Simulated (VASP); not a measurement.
# SnS2 (Berndtite-2T) (P-3m1) in VASP: a series of runs

Aim: see how the results for SnS2 (Berndtite-2T) move with the level of theory and the settings. Levels: PBEsol, PBE. Tasks: single point.

Program: VASP 6.6.1. These are calculated values, not measurements. Logs are shortened: lines on timing, memory, paths and dates and some standing lists are left out, and cuts for length are marked.

## (1) The crystal as given

It takes space group P-3m1 (No. 164, trigonal). Conventional cell: a = 3.639 Å, b = 3.639 Å, c = 5.868 Å, α = 90.00°, β = 90.00°, γ = 120.00°. Sn (site symmetry -3m) is surrounded by 6 S at 2.56 Å. Around S (site symmetry 3m) lie 3 Sn at 2.56 Å.

## (2) Single point, PBEsol

Input file INCAR:

```
ALGO = Normal ; EDIFF = 1E-7
ENCUT = 520 ; GGA = PS
ISIF = 2 ; ISMEAR = -1
LASPH = True ; LCHARG = False
LREAL = False ; LWAVE = False
NBANDS = 20 ; NELM = 80
PREC = Accurate ; SIGMA = 0.05
```

Input file KPOINTS:

```
k-points
0
Gamma
  8 8 5
```

Input file POSCAR:

```
SnS2
1.0
    3.6390000000      0.0000000000      0.0000000000
   -1.8195000000      3.1514664444      0.0000000000
    0.0000000000      0.0000000000      5.8680000000
Sn S
1 2
Direct
    0.0000000000      0.0000000000      0.0000000000
    0.6666666667      0.3333333333      0.7500000000
    0.3333333333      0.6666666667      0.2500000000
```

Potentials or basis: VASP PAW PBE potentials, release 64 (Sn_d, S).

The run is started by

```console
$ cat potpaw_PBE.64/Sn_d/POTCAR potpaw_PBE.64/S/POTCAR > POTCAR
$ mpirun -np 1 vasp_std > vasp.out
```

OUTCAR:

```text
EDIFF = 1E-7
   ENCUT = 520
   GGA = PS
   ISIF = 2
   ISMEAR = -1
   LASPH = True
   LREAL = False
   NELM = 80
   PREC = Accurate

 ion  position               nearest neighbor table
   1  0.000  0.000  0.000-   2 2.56   3 2.56   2 2.56   3 2.56   2 2.56   3 2.56
   2  0.667  0.333  0.750-   1 2.56   1 2.56   1 2.56
   3  0.333  0.667  0.250-   1 2.56   1 2.56   1 2.56

  LATTYP: Found a hexagonal cell.
 ALAT       =     3.6390000000
 C/A-ratio  =     1.6125309151

  Lattice vectors:

 A1 = (   3.6390000000,   0.0000000000,   0.0000000000)
 A2 = (  -1.8195000000,   3.1514664444,   0.0000000000)
 A3 = (   0.0000000000,   0.0000000000,   5.8680000000)

Analysis of symmetry for initial positions (statically):
=====================================================================
 Subroutine PRICEL returns:
 Original cell was already a primitive cell.

 Routine SETGRP: Setting up the symmetry group for a
 hexagonal supercell.

 Subroutine GETGRP returns: Found 12 space group operations
 (whereof 12 operations were pure point group operations)
 out of a pool of 24 trial point group operations.

The static configuration has the point symmetry D_3d.

Analysis of symmetry for dynamics (positions and initial velocities):
=====================================================================
 Subroutine PRICEL returns:
 Original cell was already a primitive cell.

 Routine SETGRP: Setting up the symmetry group for a
 hexagonal supercell.

 Subroutine GETGRP returns: Found 12 space group operations
 (whereof 12 operations were pure point group operations)
 out of a pool of 24 trial point group operations.

The dynamic configuration has the point symmetry D_3d.

 Subroutine INISYM returns: Found 12 space group operations
 (whereof 12 operations are pure point group operations),
 and found     1 'primitive' translations

----------------------------------------------------------------------------------------

                                     Primitive cell

  volume of cell :      67.2953

  direct lattice vectors                    reciprocal lattice vectors
     3.639000000  0.000000000  0.000000000     0.274800769  0.158656298  0.000000000
    -1.819500000  3.151466444  0.000000000     0.000000000  0.317312596  0.000000000
     0.000000000  0.000000000  5.868000000     0.000000000  0.000000000  0.170415815

  length of vectors
     3.639000000  3.639000000  5.868000000     0.317312596  0.317312596  0.170415815

  position of ions in fractional coordinates (direct lattice)
     0.000000000  0.000000000  0.000000000
     0.666666667  0.333333333  0.750000000
     0.333333333  0.666666667  0.250000000

  ion indices of the primitive-cell ions
   primitive index   ion index
                 1           1
                 2           2
                 3           3

----------------------------------------------------------------------------------------

 KPOINTS: k-points

Automatic generation of k-mesh.
 Grid dimensions read from file:
 generate k-points for:    8    8    5

 Generating k-lattice:

  Cartesian coordinates                     Fractional coordinates (reciprocal lattice)
     0.034350096  0.019832037  0.000000000     0.125000000  0.000000000  0.000000000
     0.000000000  0.039664075  0.000000000     0.000000000  0.125000000  0.000000000
     0.000000000  0.000000000  0.034083163     0.000000000  0.000000000  0.200000000

  Length of vectors
     0.039664075  0.039664075  0.034083163

  Shift w.r.t. Gamma in fractional coordinates (k-lattice)
     0.000000000  0.000000000  0.000000000

 Subroutine IBZKPT returns following result:
 ===========================================

 Found     40 irreducible k-points:

 Following reciprocal coordinates:
            Coordinates               Weight
  0.000000  0.000000  0.000000      1.000000
  0.125000  0.000000  0.000000      6.000000
  0.250000  0.000000  0.000000      6.000000
  0.375000  0.000000  0.000000      6.000000
  0.500000  0.000000  0.000000      3.000000
  0.125000  0.125000  0.000000      6.000000
[... 16 lines left out ...]
 -0.125000  0.500000  0.200000     12.000000
  0.250000  0.250000  0.200000     12.000000
 [... further k-points ...]
   k-points           NKPTS =     40   k-points in BZ     NKDIM =     40   number of bands    NBANDS=     20
   number of dos      NEDOS =    301   number of ions     NIONS =      3
   total plane-waves  NPLWV =  37632
   dimension x,y,z NGX =    28 NGY =   28 NGZ =   48
   dimension x,y,z NGXF=    56 NGYF=   56 NGZF=   96
   ions per type =               1   2
   NGX,Y,Z   is equivalent  to a cutoff of  12.79, 12.79, 13.60 a.u.
   NGXF,Y,Z  is equivalent  to a cutoff of  25.58, 25.58, 27.20 a.u.
 SYSTEM =  unknown system
   PREC   = accura    normal or accurate (medium, high low for compatibility)
   ISTART =      0    job   : 0-new  1-cont  2-samecut
   ICHARG =      2    charge: 1-file 2-atom 10-const
   ISPIN  =      1    spin polarized calculation?
   LNONCOLLINEAR =      F non collinear calculations
   LSORBIT =      F    spin-orbit coupling
   LASPH  =      T    aspherical Exc in radial PAW
   ENCUT  =  520.0 eV  38.22 Ry    6.18 a.u.   6.77  6.77 10.91*2*pi/ulx,y,z
   NELM   =     80;   NELMIN=  2; NELMDL= -5     # of ELM steps
   EDIFF  = 0.1E-06   stopping-criterion for ELM
   LREAL  =      F    real-space projection
   EDIFFG = 0.1E-05   stopping-criterion for IOM
   NSW    =      0    number of steps for IOM
   IBRION =     -1    ionic relax: 0-MD 1-quasi-New 2-CG
   NFREE  =      0    steps in history (QN), initial steepest desc. (CG)
   ISIF   =      2    stress and relaxation
   ISYM   =      2    0-nonsym 1-usesym 2-fastsym
   POTIM  = 0.5000    time-step for ionic-motion
   TEBEG  =    0.0;   TEEND  =   0.0 temperature during run
   PSTRESS=    0.0 pullay stress
   NELECT =      26.0000    total number of electrons
   NUPDOWN=      -1.0000    fix difference up-down
   EMIN   =  10.00;   EMAX   =-10.00  energy-range for DOS
   EFERMI =   0.00;   METHOD = LEGACY
   ISMEAR =    -1;   SIGMA  =   0.05  broadening in eV -4-tet -1-fermi 0-gaus
   EFERMI_NEDOS =   21; number of points for ismear=-14 and -15
   IALGO  =     38    algorithm
   IMIX   =      4    mixing-type and parameters
     AMIX     =   0.40;   BMIX     =  1.00
     AMIX_MAG =   1.60;   BMIX_MAG =  1.00
  volume/ion in A,a.u.               =      22.43       151.38
  Fermi-wavevector in a.u.,A,eV,Ry     =   1.192352  2.253218 19.343434  1.421702
  Thomas-Fermi vector in A             =   2.328392
   LORBIT       =      0    0 simple, 1 ext, 2 COOP (PROOUT), +10 PAW based schemes
   GGA     = PS    functional components
   LHFCALC =     F    Hartree Fock is set to
   AEXX    =    0.0000 exact exchange contribution
   IVDW    =     0    specifies the selected vdW correction
   LEPSILON=     F    determine dielectric tensor
   LRPA    =     F    only Hartree local field effects (RPA)
 non-spin polarized calculation
  energy-cutoff  :      520.00
  volume of cell :       67.30
 maximum number of plane-waves:      1840
 NGX is ok and might be reduce to    28
   NGX = 13   NGY = 13   NGZ = 21

 number of electron      26.0000007 magnetization

 Free energy of the ion-electron system (eV)
  ---------------------------------------------------
  ext. energy  EPLUGINS =         0.00000000
  ---------------------------------------------------
  free energy    TOTEN  =       -14.26552160 eV

  energy without entropy =      -14.26552151  energy(sigma->0) =      -14.26552155

 E-fermi :   5.4308     XC(G=0):  -9.8597

 val. band max:        4.7291703065   @ k =   0.0000   0.0000   0.0000
 cond. band min:       6.1147477445   @ k =   0.5000   0.0000   0.4000
 fundamental gap:      1.3855774380
 Fermi energy:         5.4307995195

 k-point     1 :       0.0000    0.0000    0.0000
  band No.  band energies     occupation
      1     -16.1278      2.00000
      2     -16.1278      2.00000
      3     -16.0829      2.00000
      4     -16.0531      2.00000
      5     -16.0531      2.00000
      6      -9.1658      2.00000
[... 12 lines left out ...]
     19      14.2202      0.00000
     20      14.2202      0.00000

 k-point     2 :       0.1250    0.0000    0.0000
  band No.  band energies     occupation
      1     -16.1384      2.00000
      2     -16.1184      2.00000
      3     -16.0755      2.00000
      4     -16.0594      2.00000
      5     -16.0522      2.00000
      6      -8.9874      2.00000
[... 12 lines left out ...]
     19      13.8314      0.00000
     20      14.3868      0.00000

 k-point     3 :       0.2500    0.0000    0.0000
  band No.  band energies     occupation
      1     -16.1677      2.00000
      2     -16.1012      2.00000
      3     -16.0771      2.00000
      4     -16.0511      2.00000
      5     -16.0440      2.00000
      6      -8.4729      2.00000
[... 12 lines left out ...]
     19      13.3688      0.00000
     20      14.9192      0.00000

 k-point     4 :       0.3750    0.0000    0.0000
  band No.  band energies     occupation
      1     -16.1993      2.00000
      2     -16.0942      2.00000
      3     -16.0893      2.00000
      4     -16.0299      2.00000
      5     -16.0255      2.00000
      6      -7.7253      2.00000
[... 12 lines left out ...]
     19      14.3867      0.00000
     20      15.2446      0.00000

 k-point     5 :       0.5000    0.0000    0.0000
  band No.  band energies     occupation
      1     -16.2127      2.00000
      2     -16.0942      2.00000
      3     -16.0936      2.00000
      4     -16.0210      2.00000
      5     -16.0154      2.00000
      6      -7.1884      2.00000
[... 12 lines left out ...]
     19      15.0403      0.00000
     20      15.6843      0.00000
[... 353 lines left out ...]
      6      -7.9479      2.00000
[... 12 lines left out ...]
     19      12.7753      0.00000
     20      14.8100      0.00000

 k-point    22 :       0.3750    0.1250    0.2000
  band No.  band energies     occupation
      1     -16.1983      2.00000
      2     -16.1046      2.00000
      3     -16.0858      2.00000
      4     -16.0301      2.00000
      5     -16.0189      2.00000
      6      -7.2251      2.00000
[... 12 lines left out ...]
     19      14.5117      0.00000
     20      15.9114      0.00000

 k-point    23 :      -0.1250    0.5000    0.2000
  band No.  band energies     occupation
      1     -16.1983      2.00000
      2     -16.1046      2.00000
      3     -16.0858      2.00000
      4     -16.0301      2.00000
      5     -16.0189      2.00000
      6      -7.2248      2.00000
[... 12 lines left out ...]
     19      14.3818      0.00000
     20      15.2179      0.00000

 k-point    24 :       0.2500    0.2500    0.2000
  band No.  band energies     occupation
      1     -16.1779      2.00000
      2     -16.1215      2.00000
      3     -16.0706      2.00000
      4     -16.0494      2.00000
      5     -16.0193      2.00000
      6      -7.2820      2.00000
[... 12 lines left out ...]
     19      12.5953      0.00000
     20      14.9164      0.00000

 [... further k-points ...]

------------------------ aborting loop because EDIFF is reached ----------------------------------------

  FORCE on cell =-STRESS in cart. coord.  units (eV):
  Direction    XX          YY          ZZ          XY          YZ          ZX
  --------------------------------------------------------------------------------------
  -------------------------------------------------------------------------------------
  Total        0.4346904      0.4346904      0.5084466      0.0000000     -0.0000000     -0.0000000
  in kB       10.3491769     10.3491769     12.1051755      0.0000000     -0.0000000     -0.0000000
  external PRESSURE =      10.9345098 kB  Pullay stress =       0.0000000 kB

 VOLUME and BASIS-vectors are now :
 -----------------------------------------------------------------------------
  energy-cutoff  :      520.00
  volume of cell :       67.30
      direct lattice vectors                 reciprocal lattice vectors
     3.639000000  0.000000000  0.000000000     0.274800769  0.158656298  0.000000000
    -1.819500000  3.151466444  0.000000000     0.000000000  0.317312596  0.000000000
     0.000000000  0.000000000  5.868000000     0.000000000  0.000000000  0.170415815

 POSITION                                       TOTAL-FORCE (eV/Angst)
 -----------------------------------------------------------------------------------
      0.00000      0.00000      0.00000        -0.000000      0.000000      0.000000
      1.81950      1.05049      4.40100         0.000000     -0.000000     -0.098557
     -0.00000      2.10098      1.46700        -0.000000      0.000000      0.098557
 -----------------------------------------------------------------------------------
    total drift:                               -0.000000     -0.000000     -0.000000

  FREE ENERGIE OF THE ION-ELECTRON SYSTEM (eV)
  ---------------------------------------------------
  free  energy   TOTEN  =       -14.2655215980 eV

  energy  without entropy=      -14.2655215053  energy(sigma->0) =      -14.26552155
```

Wall time 36 s (1 thread of Intel Xeon Platinum 8488C (Sapphire Rapids), shared host); peak memory 0.2 GiB.

What came out:

* Free energy: -14.2655 eV
* Pressure: 1.1 GPa
* Largest force: 0.099 eV/Å
* Band gap on the k mesh: 1.39 eV, indirect (least direct gap 1.87 eV)

Forces in eV/Å, atoms in the order of the input:
```
Sn   0.000  0.000  0.000
S    0.000  0.000 -0.099
S    0.000  0.000  0.099
```

Levels at points of the mesh, in eV from the valence-band top:
```tsv
k point	band 10	band 11	band 12	band 13	band 14	band 15	band 16	band 17
(0.00, 0.00, 0.00)	-0.65	-0.37	-0.37	0.00	1.90	3.53	5.37	5.37
(0.50, 0.00, 0.00)	-2.81	-2.60	-1.08	-0.29	1.66	4.37	5.81	6.07
```

Caveat: the PAW data sets were made with another functional, which shifts forces and pressure a little; spin-orbit coupling is left out, which moves the levels of the heavy elements; an odd mesh through Γ misses points on the zone boundary, where band edges often lie; this functional lacks dispersion, which binds the layers, so the pressure and a relaxed spacing across them are unreliable.

(Part 1 of 2 ends here.)
